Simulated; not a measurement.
Band structure of LiH

```
Li H
1.0
     0.00000    2.03250    2.03250
     2.03250    0.00000    2.03250
     2.03250    2.03250    0.00000
Li H
1 1
Direct
  0.00000 0.00000 0.00000
  0.50000 0.50000 0.50000
```

Atom numbers follow the list: Li1, H2.

The cell is COD entry 1010896, as deposited and not checked against the literature; nothing was relaxed. It differs from other determinations.

The calculation used DFT, PBE, all-electron LAPW, scalar-relativistic.

Sampling and basis: a Γ-centred 11×11×11 k mesh, Fermi–Dirac smearing of 0.03 eV, basis error target 1 meV/atom, no spin polarisation.

Points in fractions of the reciprocal vectors of this cell: Γ (0, 0, 0), X (0.5, 0, 0.5), U (0.625, 0.25, 0.625), K (0.375, 0.375, 0.75), L (0.5, 0.5, 0.5), W (0.5, 0.25, 0.75). The path joins them by straight lines in the order Γ–X–U–K–Γ–L–W–X; legs that retrace an earlier one aren't tabulated. Energies are in eV from the top of the valence band.

**Question.** Metal or insulator at this level of theory?

**Answer.** An insulator or semiconductor: gap 3.01 eV, direct at X (0.5, 0, 0.5).

**Question.** Tabulate bands 1 to 4, counted from the lowest band of the run, along the path.

**Answer.** 
```csv
k (1/Å),point,band 1,band 2,band 3,band 4
0.00,Γ,-44.31,-5.28,15.55,17.46
0.39,,-44.30,-4.91,13.83,15.31
0.77,,-44.28,-3.77,10.16,12.77
1.16,,-44.26,-1.85,5.79,11.16
1.55,X,-44.25,0.00,3.01,10.61
1.68,,-44.25,-0.02,3.08,10.01
1.82,,-44.25,-0.08,3.29,8.98
1.96,,-44.25,-0.22,3.64,8.06
2.09,U,-44.25,-0.48,4.13,7.43
2.33,,-44.26,-0.65,4.64,6.87
2.57,,-44.26,-0.73,5.17,6.28
2.80,,-44.26,-0.65,4.64,6.87
3.04,K,-44.25,-0.48,4.13,7.43
3.45,,-44.26,-1.96,6.42,7.51
3.86,,-44.28,-3.69,9.79,9.91
4.27,,-44.30,-4.87,13.19,14.36
4.68,Γ,-44.31,-5.28,15.55,17.46
5.01,,-44.30,-5.01,13.48,16.12
5.35,,-44.29,-4.23,9.49,14.66
5.68,,-44.27,-3.14,6.20,13.66
6.02,L,-44.27,-2.51,4.80,13.30
6.29,,-44.26,-2.28,4.86,11.61
6.56,,-44.26,-1.63,5.01,8.69
6.84,,-44.26,-0.73,5.17,6.28
7.11,W,-44.25,-0.21,5.24,5.24
7.30,,-44.25,-0.18,4.27,6.47
7.50,,-44.25,-0.11,3.57,7.95
7.69,,-44.25,-0.03,3.15,9.56
7.88,X,-44.25,0.00,3.01,10.61
```

Timing: the run behind this (2 atoms in its input) took 3.8 s of wall time on one thread (processor not recorded). The program was a development build.
